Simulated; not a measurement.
# EuMn2As2 (P-3m1): single point with PBE

Aim: the single point of EuMn2As2 with PBE.

Program: an electronic-structure code. These are calculated values, not measurements. Logs are shortened: lines on timing, memory, paths and dates and some standing lists are left out, and cuts for length are marked.

**1. The crystal as given**

Symmetry: P-3m1, No. 164, trigonal system. The conventional cell has a = 4.287 Å, b = 4.287 Å, c = 7.225 Å, α = 90.00°, β = 90.00°, γ = 120.00°. Around Eu (site symmetry -3m) lie 6 As at 3.11 Å. Around As (site symmetry 3m) lie 4 Mn at 2.60 to 2.62 Å. Mn (site symmetry 3m) is surrounded by 4 As at 2.60 to 2.62 Å.

**2. Single point, PBE, collinear spin, ferromagnetic start**

Input file input.yaml:

```yaml
crystal:
  lattice:
    - [4.287, 0.0, 0.0]
    - [-2.1435, 3.712650906, 0.0]
    - [0.0, 0.0, 7.225]
  atoms:
    - { symbol: Eu, position: [0.0, 0.0, 0.0], spin: 7.0 }
    - { symbol: As, position: [0.6666666667, 0.3333333333, 0.74] }
    - { symbol: As, position: [0.3333333333, 0.6666666667, 0.26] }
    - { symbol: Mn, position: [0.6666666667, 0.3333333333, 0.38], spin: 4.0 }
    - { symbol: Mn, position: [0.3333333333, 0.6666666667, 0.62], spin: 4.0 }
hamiltonian:
  xc: pbe
  pseudopotentials: { kind: paw }
magnetization:
  spin_polarized: true
kpoints:
  mp_grid: { grid: [7, 7, 4] }
scf:
  occupations: { method: gaussian, width: 0.012 }
output:
  forces: true
  stress: true
  eigenvalues: true
```

Potentials or basis: built-in PAW.

Launch:

```console
dft run input.yaml --threads 2 --pin off --max-ram 5632MiB --backend cpu --events-out ev --progress --plain --runs-dir out
```

Output:

```text
Warning: RAYON_NUM_THREADS=2 ignored (pool sized by the plan → 2); use --threads N
Engine: dft, x86_64-unknown-linux-gnu
Pseudopotentials: kind: paw
Pseudopotential: Eu, paw, valence charge 17, recommended cutoff 420 eV (normal), Eu.paw
Pseudopotential: As, paw, valence charge 15, recommended cutoff 420 eV (normal), As.paw
Pseudopotential: Mn, paw, valence charge 15, recommended cutoff 420 eV (normal), Mn.paw
Functional definition: PBE
  parameter kappa = 0.804
  parameter beta = 0.06672455060314922
  exchange = pbe_x(kappa = kappa, mu = beta*pi^2/3)
  correlation = pbe_c(beta = beta)
Crystal: 5 atoms, lattice volume = 114.994 Å³
Basis set: ecut = 420 eV, 2251 PW (Γ), exchange–correlation on 60×60×100 points (8 copies of the dense FFT grid, shifted against one another)
Bands: 56, of which v1, the nominal top of the filled ones, is band 39 counted from 1 (38 counted from 0)
Symmetry: 12 space group operations
Space group: P-3m1 (ITA 164), of the structure as read, at distance tolerance 4.9e-5 Å
Magnetic group: BNS 164.85 (UNI 1315), of the structure as read, at distance tolerance 4.9e-5 Å
k-points: 28 of 196
Non-local potential: Eu, projectors of the file, l = 0: 3, l = 1: 2, l = 2: 2, l = 3: 3
Non-local potential: As, projectors of the file, l = 0: 2, l = 1: 2, l = 2: 3, l = 3: 1
Non-local potential: Mn, projectors of the file, l = 0: 3, l = 1: 2, l = 2: 3, l = 3: 1
PAW form: soft (Blöchl's): semilocal exchange-correlation on the pseudo side does not see the compensation charge
PAW one-centre angular grid: Eu, 590 points (default); XC on 64 Gauss nodes
PAW one-centre angular grid: As, 590 points (default); XC on 64 Gauss nodes
PAW one-centre angular grid: Mn, 590 points (default); XC on 64 Gauss nodes
Initial density: superposition of atomic densities (chi_scale 0.1, normalization cell)
Starting moments: Σ|m| = 15 μB on 3 of 5 sites
Initial wavefunctions: pseudopotential atomic-orbital guess
Functional: x = pbe(κ = 0.804, μ = 0.2195149727645171), c = pbe(β = 0.06672455060314922)
iter 1 solved again at ethr=1.49e-3 eV; its pass at ethr=3.10e-3 eV (dr2=1.14e0 eV) is discarded
SCF iter   1: F=—  HF=-26277.333490 eV  |F-HF|=—  |Δ(HF+E_count)|=         —  Δρ=3.38e-2 (↑3.38e-2 ↓2.56e-2)  dr2=1.15e0  dr2_m=7.55e-1  M=15.523 μB ∫|m|=15.654 μB  β_m=0.30  ethr=1.49e-3  ⟨swp⟩=1.2  Hψ=13965  notcnv=0
Mixer restart at iter 1: flushing history
preconditioner: auto → Kerker (q_TF=auto, 2.552 Å⁻¹)  [metal: Δε(μ)=0.010 eV  Ē_g=9.303 eV  σ=0.012 eV  W_gap=0.44  n_scr=34 (ndim 8)  ℏωp=21.6 eV  f_vac=0.002  D(μ)=6.25/eV (n_scr^D=66)]
spin=Collinear: Kerker preconditioning applied to the charge; magnetization (m = ρ↑ − ρ↓) channel mixes plain (no charge-response kernel on spin).
SCF iter   2: F=—  HF=-26277.721948 eV  |F-HF|=—  |Δ(HF+E_count)|=   3.88e-1  Δρ=2.41e-2 (↑2.41e-2 ↓1.69e-2)  dr2=6.48e-1  dr2_m=3.41e-1  M=15.485 μB ∫|m|=15.633 μB  β_m=0.58  ethr=1.49e-3  ⟨swp⟩=2.5  Hψ=4594  notcnv=0
[... 19 lines left out ...]
SCF iter  19: F=—  HF=-26278.647566 eV  |F-HF|=—  |Δ(HF+E_count)|=   1.72e-2  Δρ=7.78e-3 (↑3.46e-3 ↓7.78e-3)  dr2=4.35e-2  dr2_m=2.35e-2  M=-1.806 μB ∫|m|=15.369 μB  β_m=0.95  ethr=4.61e-5  ⟨swp⟩=3.0  Hψ=6640  notcnv=0  defer=411
SCF iter  20: F=—  HF=-26278.626629 eV  |F-HF|=—  |Δ(HF+E_count)|=   2.09e-2  Δρ=1.20e-3 (↑1.20e-3 ↓9.23e-4)  dr2=1.40e-3  dr2_m=1.05e-3  M=-1.805 μB ∫|m|=15.361 μB  β_m=0.98  ethr=4.61e-5  ⟨swp⟩=3.1  Hψ=6648  notcnv=0  defer=413
SCF iter  21: F=—  HF=-26278.628680 eV  |F-HF|=—  |Δ(HF+E_count)|=         —  Δρ=4.80e-4 (↑4.80e-4 ↓1.42e-4)  dr2=3.94e-4  dr2_m=5.48e-5  M=-1.783 μB ∫|m|=15.338 μB  ethr=1.82e-6  ⟨swp⟩=2.4  Hψ=5439  notcnv=0  defer=413
Mixer restart at iter 21: flushing history
SCF iter  22: F=—  HF=-26278.665693 eV  |F-HF|=—  |Δ(HF+E_count)|=         —  Δρ=3.41e-5 (↑3.41e-5 ↓1.22e-5)  dr2=1.91e-6  dr2_m=2.23e-7  M=15.592 μB ∫|m|=15.827 μB  β_m=0.98  ethr=6.70e-9  ⟨swp⟩=3.2  Hψ=7957  notcnv=0  defer=170
SCF iter  23: F=—  HF=-26278.665694 eV  |F-HF|=—  |Δ(HF+E_count)|=   9.09e-7  Δρ=3.12e-5 (↑3.12e-5 ↓8.57e-6)  dr2=1.21e-6  dr2_m=1.85e-7  M=15.592 μB ∫|m|=15.827 μB  β_m=0.76  ethr=2.48e-9  ⟨swp⟩=2.0  Hψ=5678  notcnv=0  defer=171
SCF iter  24: F=—  HF=-26278.665693 eV  |F-HF|=—  |Δ(HF+E_count)|=   6.59e-7  Δρ=6.85e-6 (↑6.85e-6 ↓5.21e-6)  dr2=2.89e-7  dr2_m=8.97e-9  M=15.592 μB ∫|m|=15.827 μB  β_m=0.88  ethr=1.57e-9  ⟨swp⟩=2.0  Hψ=5161  notcnv=0  defer=171
SCF iter  25: F=—  HF=-26278.665693 eV  |F-HF|=—  |Δ(HF+E_count)|=   1.35e-7  Δρ=5.31e-6 (↑5.31e-6 ↓2.44e-6)  dr2=8.65e-8  dr2_m=6.13e-9  M=15.592 μB ∫|m|=15.827 μB  β_m=0.76  ethr=3.75e-10  ⟨swp⟩=2.0  Hψ=4765  notcnv=0  defer=171
SCF iter  26: F=-26278.665693 eV  HF=-26278.665693 eV  |F-HF|=7.37e-8  |Δ(HF+E_count)|=   5.81e-9  Δρ=3.94e-6 (↑3.94e-6 ↓2.93e-6)  dr2=8.68e-8  dr2_m=5.59e-10  M=15.592 μB ∫|m|=15.827 μB  ethr=1.12e-10  ⟨swp⟩=7.8  Hψ=13611  notcnv=0
SCF 1 converged in 26 iterations: F = -26278.665693 eV  dr2 = 8.68e-8
WARN: an SCF from ferrimagnetic starting moments (7.00, 0.00, 0.00, -4.00, 4.00 Bohr magnetons, atom by atom) was not made, by what the run has read of turns of its moments that order reads lower: the deck asks for what bars it, or types moments that do (magnetization.spin_polarized, in the input reference, names some of the keys), or the run goes by scf.lower_state_search: light, the default, which as a rule tries one only behind a close that has lost an order of both signs, or on which an open d or half-filled 4f shell of a PAW file has lost a moment that was set nearer to Hund's than to what is left; or, under a Hubbard U, one that names an f shell that the input leaves bare beside given moments, or a larger moment for a shell of low spin that is given one. standard, with a start from the atoms, tries one behind each close (in a relaxation, ahead of its steps or at their end). To set out from that order, type those moments (crystal.atoms[].spin; where shells were raised to Hund's moment, beside crystal.symmetry.detect: false) under scf.lower_state_search: light. The bands of the close that named these starting moments, or of the one ahead of a search that led to it (under cold or Methfessel-Paxton smearing those of the Gaussian ahead of it) read a cost of -1034.17 meV for the turn to them, carried on from a small turn (-1028.35 by the pairs of d shells alone)
SCF converged after 26 iterations
Magnetization: 15.5918 μB (46.2959 up, 30.7041 down)
Absolute magnetization: 15.8288 μB (∫|ρ↑−ρ↓|, with the PAW one-centre terms)
Spin contamination: 0.1644 ħ² per cell (⟨S²⟩ above its minimum at these occupations)
Per-site moments (μB) at R_I (Å): [(6.773951378967019, 1.2817328381193973), (-0.035065768102148155, 1.0729125000000002), (-0.03506576810214876, 1.0729125000000002), (3.9149333370005843, 1.0729125000000002), (3.9149333370005843, 1.0729125000000002)]
Free energy (F): -26278.665693 eV
Harris-Foulkes:  -26278.665693 eV  (|F-HF|=7.37e-8)
Internal energy: -26278.665581 eV  (E = F + TS)
E sigma→0 (E₀):  -26278.665637 eV
Entropy (-TS):   -0.000112 eV (-0.022 meV/atom)
Fermi energy:    10.856091 eV
--- Per-component energies (eV) ---
  E_band       = -1063.317722
  E_kinetic    = 1159.794858
  E_local      = -10202.837872  (includes V_loc(G=0)·N_el)
  E_nonlocal   = -373.174855
  E_hartree    = 4684.883609
  E_xc         = -559.931831
  E_vxc        = -648.191109  (∫ρ·V_xc dr)
  E_paw        = -12666.936961  (= ΣΔE_a)
  E_vpaw       = -368.690110  (= ΣTr[D̂ρ^β])
  E_aug_tail   = -0.000005  (compensation charges beyond the density's cutoff)
  E_ewald      = -8320.462523
  E_smearing   = -0.000112  (= −TS)
  E_closure    = -0.000000  (closes the sum)
  Σ components = -26278.665693   (vs F -26278.665693, Δ=0.00e0)
--- Forces (eV/Å), atoms counted from 1 ---
  atom   1  Eu    -0.00000000     0.00000000     0.00000000
  atom   2  As    -0.00000000     0.00000000    -0.10032715
  atom   3  As     0.00000000    -0.00000000     0.10032715
  atom   4  Mn    -0.00000000     0.00000000    -0.23379123
  atom   5  Mn    -0.00000000    -0.00000000     0.23379123
  max |Σ_I F_I| component: 8.33e-17 eV/Å
--- Stress (GPa, compression-positive) ---
       -2.660663       0.000000       0.000000
        0.000000      -2.660663      -0.000000
        0.000000       0.000000      -1.796963
  P = ⅓ Tr σ = -2.3728 GPa (-23.728 kbar)
--- Band table (eV; the first three rows and the last of 56) ---
  k-point 0 ↑: bands = ["-70.7080", "-70.7025", "-39.4652", "-39.4652", "-39.4650", "-39.4459", "-39.4450", "-39.4450", "-30.4274", "-24.3052", "-24.3052", "-24.3052", "-24.3052", "-24.3043", "-24.3040", "-24.2942", "-24.2942", "-24.2940", "-24.2940", "-9.2420", "-9.1252", "-9.1252", "-0.7611", "0.2261", "5.8278", "6.9053", "6.9053", "6.9957", "6.9957", "7.0332", "7.8325", "7.8325", "8.3339", "8.4349", "8.4349", "10.2233", "10.3171", "10.3171", "10.3836", "10.3836", "10.5309", "10.5488", "10.5488", "10.5848", "11.7002", "11.8755", "12.0538", "12.0538", "12.5543", "13.0480", "13.1743", "13.1743", "14.2010", "14.2010", "16.2720", "16.2720"]
  k-point 1 ↑: bands = ["-70.7080", "-70.7025", "-39.4652", "-39.4652", "-39.4650", "-39.4459", "-39.4450", "-39.4450", "-30.4274", "-24.3053", "-24.3053", "-24.3052", "-24.3052", "-24.3043", "-24.3039", "-24.2942", "-24.2942", "-24.2940", "-24.2940", "-9.2425", "-9.1252", "-9.1252", "-0.6414", "0.0627", "5.9762", "6.8486", "6.8486", "7.0413", "7.0420", "7.0420", "7.8734", "7.8734", "8.3165", "8.4146", "8.4146", "10.1237", "10.3194", "10.3194", "10.4537", "10.4537", "10.5216", "10.5479", "10.5479", "10.5848", "10.8273", "11.7288", "11.7288", "12.3998", "13.0865", "13.2349", "13.2349", "13.3564", "14.6374", "14.6374", "16.3723", "16.3723"]
  k-point 2 ↑: bands = ["-70.7080", "-70.7025", "-39.4652", "-39.4652", "-39.4650", "-39.4459", "-39.4450", "-39.4450", "-30.4274", "-24.3053", "-24.3053", "-24.3051", "-24.3051", "-24.3044", "-24.3039", "-24.2941", "-24.2941", "-24.2941", "-24.2941", "-9.2431", "-9.1252", "-9.1252", "-0.3989", "-0.2221", "6.1408", "6.8112", "6.8112", "7.0360", "7.0702", "7.0702", "7.9142", "7.9142", "8.2995", "8.3935", "8.3935", "9.9653", "10.3202", "10.3202", "10.4704", "10.5426", "10.5426", "10.5590", "10.5590", "10.5849", "10.5978", "11.4420", "11.4420", "12.3977", "13.1323", "13.2281", "13.2281", "14.4756", "15.3927", "15.3927", "15.9326", "16.0510"]
  k-point 27 ↓: bands = ["-66.4327", "-66.4315", "-35.2954", "-35.2924", "-35.2646", "-35.2462", "-35.2419", "-35.2340", "-27.3546", "-24.3108", "-24.3107", "-24.3105", "-24.3096", "-24.3076", "-24.3075", "-24.3010", "-24.3010", "-24.3009", "-24.3009", "-6.9983", "-6.9330", "-6.9046", "0.2776", "0.4265", "6.8891", "6.9101", "7.7813", "7.9432", "8.5072", "8.5402", "10.6180", "11.0401", "11.0533", "11.2384", "11.7677", "12.0085", "12.1128", "12.5097", "12.6002", "13.2140", "14.1948", "14.2691", "14.8495", "15.0914", "15.0926", "15.1661", "15.2794", "15.3688", "15.4422", "15.9016", "16.2768", "16.4124", "16.8699", "16.9208", "17.9150", "17.9865"]
```

It took 32 s on 2 threads of Intel Xeon Platinum 8375C at 2.90GHz (Ice Lake), shared host; peak memory 0.76 GiB.

What came out:

| Item | Value |
| --- | --- |
| Free energy | -26278.6657 eV |
| Pressure | -2.4 GPa |
| Largest force | 0.234 eV/Å |
| Band gap on the k mesh | none (metal or under the smearing width) |
| Net moment | 15.59 μB per cell |
| Absolute moment | 15.83 μB per cell |
| Site moments | Eu +6.77; As -0.04; Mn +3.91 μB |

Forces on the atoms (eV/Å):
```
Eu   0.000  0.000  0.000
As   0.000  0.000 -0.100
As   0.000  0.000  0.100
Mn   0.000  0.000 -0.234
Mn   0.000  0.000  0.234
```

Levels at points of the mesh, in eV from the Fermi level:
Spin up:
| k point | band 44 | band 45 | band 46 | band 47 | band 48 | band 49 |
| --- | --- | --- | --- | --- | --- | --- |
| (0.00, 0.00, 0.00) | -0.27 | 0.84 | 1.02 | 1.20 | 1.20 | 1.70 |
| (0.00, 0.00, -0.50) | -0.27 | -0.26 | 0.59 | 0.59 | 1.54 | 2.28 |
Spin down:
```csv
k point,band 28,band 29,band 30,band 31,band 32,band 33,band 34,band 35
"(0.00, 0.00, 0.00)",-2.16,-2.16,-2.07,0.10,0.10,1.00,1.31,1.31
"(0.00, 0.00, -0.50)",-2.48,-1.98,-1.98,0.30,0.30,1.02,1.02,1.02
```

Caveat: the magnetic or orbital state may not be the lowest; spin-orbit coupling is left out, which moves the levels of the heavy elements; without U or exact exchange the f levels are misplaced, which can close gaps and shift moments and volumes; only a ferromagnetic start was run, and an antiferromagnetic order may lie lower in energy.
